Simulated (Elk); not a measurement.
A run of Elk 11.2.3 (patched build) is set up as follows.

File elk.in:

```
tasks
  0
  21
  33
  43
  53

xctype
  22

rgkmax
  8.0

gmaxvr
  14.0

lmaxapw
  9

lmaxo
  8

nrmtscf
  1.5

nempty
  8

epspot
  1e-06

epsengy
  1e-05

maxscl
  120

stype
  3

swidth
  0.001837466

tforce
  .true.

plot1d
  12 80
  0.0 0.0 0.0
  0.375 0.375 0.0
  0.0 0.5 0.0
  0.0 0.5 0.5
  0.375 0.375 0.5
  0.0 0.0 0.5
  0.0 0.0 0.0
  -0.5 0.5 0.0
  -0.375 0.625 0.0
  -0.375 0.625 0.5
  -0.5 0.5 0.5
  -0.5 0.5 0.0

plot3d
  0 0 0
  1 0 0
  0 1 0
  0 0 1
  10 10 86

tshift
  .false.

sppath
  './'

avec
  5.14204270824 0.00000000000 0.00000000000
  -1.71401423608 4.84796435753 0.00000000000
  0.00000000000 0.00000000000 45.13973303044

atoms
  1
  'Mo.in'
  5
  0.5000000000 0.5000000000 0.3139793921   0.000 0.000 0.000
  0.0000000000 0.0000000000 0.4069896960   0.000 0.000 0.000
  0.5000000000 0.5000000000 0.5000000000   0.000 0.000 0.000
  0.0000000000 0.0000000000 0.5930103040   0.000 0.000 0.000
  0.5000000000 0.5000000000 0.6860206079   0.000 0.000 0.000

ngridk
  7 7 1
```

Mo.in

```
 'Mo'                                       : spsymb
 'molybdenum'                               : spname
  -42.0000                                  : spzn
   174887.9214                              : spmass
  0.308607E-06    2.4600    48.6428    600    : rminsp, rmt, rmaxsp, nrmt
  15                                        : nstsp
   1   0   1   2.00000  T                   : nsp, lsp, ksp, occsp, spcore
   2   0   1   2.00000  T
   2   1   1   2.00000  T
   2   1   2   4.00000  T
   3   0   1   2.00000  T
   3   1   1   2.00000  T
   3   1   2   4.00000  T
   3   2   2   4.00000  T
   3   2   3   6.00000  T
   4   0   1   2.00000  F
   4   1   1   2.00000  F
   4   1   2   4.00000  F
   4   2   2   3.00000  F
   4   2   3   2.00000  F
   5   0   1   1.00000  F
   1                                        : apword
    0.1500   0  F                           : apwe0, apwdm, apwve
   0                                        : nlx
   6                                        : nlorb
   0   2                                    : lorbl, lorbord
    0.1500   0  F                           : lorbe0, lorbdm, lorbve
    0.1500   1  F
   1   2                                    : lorbl, lorbord
    0.1500   0  F                           : lorbe0, lorbdm, lorbve
    0.1500   1  F
   2   2                                    : lorbl, lorbord
    0.1500   0  F                           : lorbe0, lorbdm, lorbve
    0.1500   1  F
   0   2                                    : lorbl, lorbord
    0.1500   0  F                           : lorbe0, lorbdm, lorbve
   -2.3643   0  T
   1   2                                    : lorbl, lorbord
    0.1500   0  F                           : lorbe0, lorbdm, lorbve
   -1.3863   0  T
   2   2                                    : lorbl, lorbord
    0.1500   0  F                           : lorbe0, lorbdm, lorbve
   -0.1404   0  T
```

Potentials or basis: APW+lo.

The run is started by

```console
$ OMP_NUM_THREADS=8 elk
```

Problem. Predict the largest force.

Solution. 0.689 eV/Å.

Problem. Estimate the band gap along the path.

Solution. None (metal or under the smearing width).

Problem. Estimate the density of states at the Fermi level.

Solution. 6.20 states/eV per cell.

Levels at the corners of the path, in eV from the Fermi level:
```csv
point,band 32,band 33,band 34,band 35,band 36,band 37,band 38,band 39
Γ,-1.46,-1.37,-1.05,-0.81,-0.06,0.35,1.09,1.28
X,-1.57,-0.79,0.23,0.42,0.43,1.72,1.86,1.93
S,-0.71,-0.10,0.90,1.45,1.48,1.48,1.74,1.78
R,-0.71,-0.11,0.90,1.45,1.48,1.49,1.74,1.78
A,-1.57,-0.79,0.23,0.42,0.43,1.72,1.86,1.93
Z,-1.46,-1.37,-1.04,-0.81,-0.06,0.35,1.09,1.28
Γ,-1.46,-1.37,-1.05,-0.81,-0.06,0.35,1.09,1.28
Y,-0.41,0.57,0.57,0.80,1.34,1.46,1.81,2.54
X1,-1.57,-0.79,0.23,0.42,0.43,1.72,1.86,1.93
A1,-1.57,-0.79,0.23,0.42,0.43,1.72,1.86,1.93
T,-0.41,0.57,0.57,0.80,1.34,1.46,1.81,2.54
Y,-0.41,0.57,0.57,0.80,1.34,1.46,1.81,2.54
```

Caveat: levels beside a vacuum are less certain in this program; with lmaxo under 10 this program's forces and energies of distorted or low-symmetry cells aren't converged; forces at this basis size can be off by some per cent.

The PBEsol band structure behind this (5 atoms in its input) took 43 s on 8 threads of Arm Neoverse V2. The host was shared, so the time is rough.
